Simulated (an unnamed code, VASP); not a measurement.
# Two plane-wave programs on ZrS

File INCAR:

```
SYSTEM = ZrS
ALGO = Fast
EDIFF = 1E-6
ENCUT = 520
GGA = PS
ISIF = 2
ISMEAR = 0
LASPH = .True.
LCHARG = .False.
LREAL = .False.
LWAVE = .False.
NBANDS = 16
NELM = 60
PREC = Accurate
SIGMA = 0.15
```

The input KPOINTS:

```
k-points
0
Gamma
  20 20 20
  0 0 0
```

Contents of POSCAR:

```
ZrS
1.0
    0.0000000000      2.5830753500      2.5830753500
    2.5830753500      0.0000000000      2.5830753500
    2.5830753500      2.5830753500      0.0000000000
Zr S
1 1
Direct
    0.0000000000      0.0000000000      0.0000000000
    0.5000000000      0.5000000000      0.5000000000
```

Input for the unnamed code:

```yaml
crystal:
  lattice:
    - [0.0, 2.58307535, 2.58307535]
    - [2.58307535, 0.0, 2.58307535]
    - [2.58307535, 2.58307535, 0.0]
  atoms:
    - { symbol: Zr, position: [0.0, 0.0, 0.0] }
    - { symbol: S, position: [0.5, 0.5, 0.5] }
basis:
  ecutwfc: 420
kpoints:
  mp_grid: { grid: [20, 20, 20] }
hamiltonian:
  xc: pbesol
scf:
  occupations: { method: gaussian, width: 0.15 }
output:
  forces: true
  stress: true
  eigenvalues: true
  write_density: true
  write_potential: true
  elf: true
  volumetric_format: npy
```

Alike in both runs: task single point; functional PBEsol; k mesh 20 × 20 × 20; occupations gaussian, width 0.15 eV; no spin polarisation.

|  | VASP | unnamed code |
| --- | --- | --- |
| version | VASP 6.6.1 | unnamed code |
| potentials or method | VASP PAW PBE potentials, release 64 (Zr_sv, S) | scalar-relativistic, plane waves, PAW |
| plane-wave cutoff (eV) | 520 | 420 |
| valence electrons in the cell | 18 | 18 |

The unnamed code gave:

- gap on the k mesh at the Fermi level (eV): none
- pressure (GPa): 0.0

Q: Estimate VASP's values.

A: gap on the k mesh at the Fermi level (eV): none; pressure (GPa): 0.2.

A gap of «none» marks a metal or a gap that the smearing closes. The functional is the same, so the differences come from potentials, cutoffs and numerics.

Caveats: the PAW data sets were made with another functional, which shifts forces and pressure a little (VASP).

Run times:

- unnamed code: 5.3 s of wall time on 1 thread of an Intel Xeon 6975P-C (Granite Rapids), started by `dft run input.yaml --threads 1 --pin off --max-ram 2560MiB --backend cpu --events-out ev --progress --plain --runs-dir out`.

Each time is that of a single run on a host shared with other jobs, which can slow it. A run may also have computed things that aren't shown. The unnamed code was a development build.
